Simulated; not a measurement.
Space group Pmma (No. 51). a = 4.517 Å, b = 2.803 Å, c = 4.864 Å, α = 90.00°, β = 90.00°, γ = 90.00°
```
atom site symmetry x y z
  Nb    2e mm2  0.2500  0.0000  0.1951
  Rh    2f mm2  0.2500  0.5000  0.6867
```

Equation of state of this NbRh structure (not necessarily the ground state), with shape and atoms relaxed at each volume where symmetry leaves them free. It has no gap at any of these volumes. Level of theory: DFT PBEsol, scalar-relativistic, plane waves, PAW.

Settings: cutoff 420 eV, Γ-centred mesh 10×16×10 on the computed 4-atom cell, Gaussian smearing of 0.10 eV; no spin polarisation.

```tsv
V (Å³/atom)	E − E(largest V) (meV/atom)	P (GPa)
13.549	110.21	40.20
14.011	13.05	27.59
14.473	-50.54	16.88
14.935	-85.61	7.77
15.397	-96.41	0.01
15.859	-86.56	-6.58
16.320	-59.16	-12.17
16.936	0.00	-18.30
```

Question: Fit a third-order Birch–Murnaghan equation to E(V).

Answer: V0 = 15.40 Å³/atom, B0 = 238 GPa, B0' = 4.4.

Time and hardware: 8 of the runs behind this (inputs of 4 atoms) needed 67 s to 1.9 min of wall time each (median 89 s), on one thread of virtual AMD Turin (Zen 5). The hosts were shared, and the program was a development build.
